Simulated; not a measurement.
InGaAs2:

```
In As Ga
1.0
     2.11442    1.22076    6.90051
    -2.11442    1.22076    6.90051
     0.00000   -2.44152    6.90051
In As Ga
1 2 1
Direct
  0.62486 0.62486 0.62486
  0.49560 0.49560 0.49560
  0.00475 0.00475 0.00475
  0.12479 0.12479 0.12479
```

The cell comes from a database or a generator and needn't be the stable form of this composition.

Base run:

```yaml
Program: an electronic-structure code
Functional: HSE06
Potentials_or_basis: built-in PAW
Cutoff: 420 eV
Density_cutoff: 1680 eV
k_mesh: 6 × 6 × 6
Occupations: fermi-dirac, width 0.05 eV
Spin: no spin polarisation
```

Its results: band gap on the k mesh 0.21 eV, direct; largest force 0.013 eV/Å.

**Question.** The run is repeated on the same cell with these changes: functional from HSE06 to PBE0. What comes out?

**Answer.** Band gap on the k mesh 0.72 eV, direct; largest force 0.021 eV/Å.

Caveats: spin-orbit coupling is left out, which moves the levels of the heavy elements; the PAW data sets come from PBE, with cores solved anew for the run's functional, which leaves a small shift of forces and pressure.

Not every run made on this cell is shown here.

Wall times with 4 atoms in the input: PBE0 single point, 64 s; HSE06 band structure, 4.2 min. They ran on one NVIDIA H100 GPU, with 2 threads of AMD EPYC 7R13 (Zen 3). The times give a sense of scale, and aren't a controlled comparison. The hosts were shared with other jobs. The program was a development build.
